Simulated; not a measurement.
Runs of the program on YN. It takes space group Fm-3m (No. 225, cubic). Conventional cell: a = 4.877 Å, b = 4.877 Å, c = 4.877 Å, α = 90.00°, β = 90.00°, γ = 90.00°. Around Y (site symmetry m-3m) lie 6 N at 2.44 Å. N (site symmetry m-3m) has 6 Y at 2.44 Å as nearest neighbours.

```tsv
task	level	spin	cell	k mesh	smearing	points for each segment of the path	gap on the mesh (eV)	pressure (GPa)
band structure	PBE	SOC, no magnetisation	as given	7 × 7 × 7	fermi-dirac 0.05 eV	14	(a)	3.0
band structure	PBE	off	as given	9 × 9 × 9	fermi-dirac 0.05 eV	14	0.24	3.0
band structure	LDA	off	as given	9 × 9 × 9	fermi-dirac 0.05 eV	14	0.15	-6.0
relaxation of cell and atoms	PBE	off	relaxed	9 × 9 × 9	fermi-dirac 0.05 eV	-	0.27	0.0
single point	PBE	off	as given	9 × 9 × 9	gaussian 0.011 eV	-	0.24	3.0
```

Alike in all rows: potentials or basis built-in PAW; cutoff (eV) 420.

Estimate the missing entries.

(a) 0.26.

Caveats: the k mesh misses the band edges, so the gap on the mesh is wider than the one along the path (some runs); odd divisions of the mesh miss points on the zone boundary, where band edges often lie, so the gap on the mesh can be too wide (some runs); the PAW data sets come from PBE, with cores solved anew for the run's functional, which leaves a small shift of forces and pressure (some runs); the plane-wave basis is chosen anew once the cell has moved, so the energies of steps on either side of that aren't comparable (some runs).

A k mesh can miss the band edges, and rows without SOC leave out spin-orbit coupling on Y.

Wall time of the runs with 2 atoms in the input: PBE single point, 0.67 s; PBE band structure, 1.3 s; LDA band structure, 1.9 s; PBE cell relaxation, 4.6 s; PBE band structure with spin-orbit coupling, 5.2 s. They ran on 2 threads of Intel Xeon Platinum 8259CL (Skylake/Cascade Lake). The times give a sense of scale, and aren't a controlled comparison. The hosts were shared with other jobs. The program was a development build.
